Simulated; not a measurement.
Simulated. Plane-wave DFT: an element X is put into a periodic supercell of the crystal below and the atoms relax. X is one of the candidates, and is told by the neutral defect's formation energy over the elements (uncorrected), its moments where the run had spin, and its relaxed neighbours, eight at most.

```
cell
1.0
     3.9725    0.0000    0.0000
     0.0000    2.8904    2.9154
     0.0000   -2.8904    2.9154
Ba Ti O
1 1 3
Direct
  0.0000 0.0083 0.0083
  0.5000 0.5245 0.5245
  0.5000 0.9732 0.4899
  0.5000 0.4899 0.9732
  0.0000 0.4841 0.4841
```

host atoms in supercell: 30
functional: PBE
wave cutoff: 420 eV
k mesh: 2, 2, 2
k shift: 0.5, 0.5, 0.5 mesh steps
gaussian smearing: 0.02 eV
start displacement: 0 angstrom
electrons started on: no chosen atoms
candidate elements: Mg, S, Cl, Mn, Hf, Bi
found formation energy: -0.884 eV
found largest move from host sites: 0.12 angstrom

| supercell vector | supercell times a (host cell vectors) | supercell times b (host cell vectors) | supercell times c (host cell vectors) |
| --- | --- | --- | --- |
| A | 1 | -1 | -1 |
| B | -1 | -1 | -1 |
| C | 0 | 1 | -2 |

```
change element  change kind  change place a (host cell vectors)  change place b (host cell vectors)  change place c (host cell vectors)
             X        on Ti                                 0.5                             -0.4755                             -2.4755
```

```
found neighbour element  found neighbour distance (angstrom)
                      O                                2.035
                      O                                2.046
                      O                                2.062
                      O                                2.062
                      O                                2.177
                      O                                 2.18
```

Question: Which element is X?

Answer: Hf.

Caveats: the atoms kept the symmetry of the start, so a distorted state could lie lower; the supercell is small.

Timing: 4 timed runs behind this (inputs of 5 to 30 atoms) took 2.4 to 19 s of wall time each, on 8 threads of Intel Xeon 6975P-C (Granite Rapids). For example: PBE single point (30 atoms), 2.6 s; PBE cell relaxation (5 atoms), 8.3 s; PBE relaxation (30 atoms), 19 s. Launch command: `dft run input.yaml --threads 8 --pin off --max-ram 16384MiB --backend cpu --events-out ev --progress --plain --runs-dir out`. Each time covers all that its run computed. The machines were shared, so the times are rough. The program was a development build.
